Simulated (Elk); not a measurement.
An Elk run on Zr with settings drawn from a wide range, so not all are converged; totals and levels move with the basis, and no second program has checked them. Method: Elk 11.2.3 with local patches, DFT, PBEsol, all-electron APW+lo, Dirac cores, scalar-relativistic bands. Elk's input is in atomic units.

Command: `OMP_NUM_THREADS=1 elk` The run took 11 s on 1 thread of Arm Neoverse N1, with other jobs on the host, peak memory 0.06 GiB.

```
tasks
  0
  110
  115
  195

xctype
  22

rgkmax
  6

gmaxvr
  16

lmaxapw
  8

lmaxo
  8

lmaxi
  3

nrmtscf
  1.5

nempty
  4

epspot
  1e-05

epsengy
  0.0001

maxscl
  100

swidth
  0.001

stype
  3

lradstp
  4

mixtype
  3

hmaxvr
  6

tforce
  .false.

sppath
  './'

avec
  -3.38421087303 3.38421087303 3.38421087303
  3.38421087303 -3.38421087303 3.38421087303
  3.38421087303 3.38421087303 -3.38421087303

atoms
  1
  'Zr.in'
  1
  0.000000000000 0.000000000000 0.000000000000   0.000 0.000 0.000

ngridk
  10 10 10
```

Muffin-tin radii in the species files: Zr 2.21 bohr.

Structure from Materials Project entry mp-41 (possibly hypothetical), not relaxed further.

Question: What does the run give?

Answer: It converged; total energy -3597.1555 Ha, charge error 0.0000 e; sphere charges Zr 36.98 e; gap none; Zr core levels 1s 17799.7, 2s 2460.9, 2p1/2 2252.7, 2p3/2 2166.9, 3s 398.0, 3p1/2 320.5, 3p3/2 306.9, 3d3/2 170.1, 3d5/2 167.6 eV below the Fermi level; 14 SCF iterations.
